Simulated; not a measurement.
What DFT gives for Bi₂TeSe₂

```
CELL_PARAMETERS angstrom
4.23095 0.00000 0.00000
-2.11548 3.66411 0.00000
-2.11548 1.22137 9.82366
ATOMIC_POSITIONS crystal
Bi 0.39806 0.60194 0.19418
Bi 0.60194 0.39806 0.80582
Se 0.21160 0.78840 0.63480
Se 0.78840 0.21160 0.36520
Te 0.00000 0.00000 0.00000
```

Single point with PBE, no spin polarisation. Cutoff 420 eV, PAW datasets, 9×9×9 Γ-centred k mesh, fermi-dirac filling (width 0.1498 eV).

Electronic structure: The gap is 0.51 eV, direct at the points sampled.
Forces: The largest is on Bi1 (and as large on other atoms): 1.79 eV/Å, components (0.00, 0.00, 1.79). It makes 55° with the line to a nearest neighbour, Se4 at 2.96 Å.
Band edges: Within 0.7 eV of the edges, the states project mainly on Se p (62 %) and Te p (22 %) below the gap and on Bi p (63 %) and Se p (24 %) above it.
Formation energy: -0.23 eV an atom against the elements' usual phases (free molecules for gases, crystals otherwise, with no correction for O₂ or N₂), so it is bound against them; other compounds may still compete. Relaxing would lower it.

Origin: a database entry at a rescaled volume. Caveats: no spin-orbit coupling, which can shift this gap by tenths of an eV; atoms or cell far from equilibrium.

Cost: the run behind this (5 atoms in its input) took 81 s of wall time on one thread (processor not recorded). The program was a development build.
